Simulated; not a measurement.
Runs of the program on TePb. The structure is cubic, space group Fm-3m (No. 225). The conventional cell has a = 6.462 Å, b = 6.462 Å, c = 6.462 Å, α = 90.00°, β = 90.00°, γ = 90.00°. Around Pb (site symmetry m-3m) lie 6 Te at 3.23 Å. Te (site symmetry m-3m) has 6 Pb at 3.23 Å as nearest neighbours.

```tsv
task	level	cell	cutoff (eV)	smearing	pressure (GPa)	relaxed volume (Å³/atom)
relaxation of cell and atoms	revPBE+D4	relaxed	-	fermi-dirac 0.05 eV	0.0	33.93
relaxation of cell and atoms	RPBE	relaxed	-	fermi-dirac 0.05 eV	0.0	(a)
relaxation of cell and atoms	RPBE+D3(BJ)	relaxed	-	fermi-dirac 0.05 eV	0.0	26.98
single point	RPBE	as given	179	gaussian 0.1 eV	3.7	-
```

Alike in all rows: potentials or basis all-electron LAPW, scalar-relativistic; no spin polarisation; k mesh 7 × 7 × 7; basis error allowed 0.001 eV/atom.

Fill in the values left out.

(a) 36.85.

Caveats: the volume moved by over 15 % (some runs); the volume moved by -20 % from the deposited cell, more than functionals usually miss (some runs).

Runs at the PBE level aren't shown here.

Wall-clock times with 2 atoms in the input: RPBE single point, 3.5 s; revPBE+D4 cell relaxation, 8 s; RPBE cell relaxation, 13 s; RPBE+D3(BJ) cell relaxation, 16 s. They ran on one thread of Intel Xeon 6975P-C (Granite Rapids). Each time covers all that its run computed. The hosts were shared with other jobs. The program was a development build.
